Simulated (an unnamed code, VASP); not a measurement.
## TiSi: VASP beside the unnamed code

```
Ti Si
1.0
     3.79895    0.00000    0.00000
     0.00000    1.80670    2.13948
     0.00000   -1.80670    2.13948
Ti Si
1 1
Direct
  0.05923 0.04484 0.04484
  0.50000 0.55666 0.55666
```

Change from the starting cell: one atom moved.

Alike in both runs: task single point; functional PBEsol; k mesh 12 × 16 × 16; occupations gaussian, width 0.1 eV; no spin polarisation.

|  | VASP | unnamed code |
| --- | --- | --- |
| version | VASP 6.6.1 | unnamed code |
| potentials or method | VASP PAW PBE potentials, release 64 (Ti_sv, Si) | scalar-relativistic, plane waves, PAW |
| plane-wave cutoff (eV) | 520 | 420 |
| valence electrons in the cell | 16 | 16 |

|  | VASP | unnamed code | unnamed code less VASP |
| --- | --- | --- | --- |
| gap on the k mesh at the Fermi level (eV) | none | none | - |
| pressure (GPa) | -0.9 | -0.9 | -0.01 |
| largest component of the traceless stress (GPa) | 2.16 | 2.07 | -0.090 |
| rms of the force components (eV/Å) | 1.066 | 1.061 | -0.0052 |

Atom by atom the forces differ by 0.005 eV/Å (rms over components). A gap of «none» marks a metal or a gap that the smearing closes.

Caveats: the PAW data sets were made with another functional, which shifts forces and pressure a little (VASP).

Cost of the runs:

- unnamed code: 71 s of wall time on 1 thread (processor not recorded), started by `dft run input.yaml --threads 1 --pin off --max-ram 1331MiB --backend cpu --events-out ev --progress --plain --runs-dir out`.

Each run was timed once on a shared host, so it is rough. A time includes anything else that the run computed. The unnamed code was a development build.
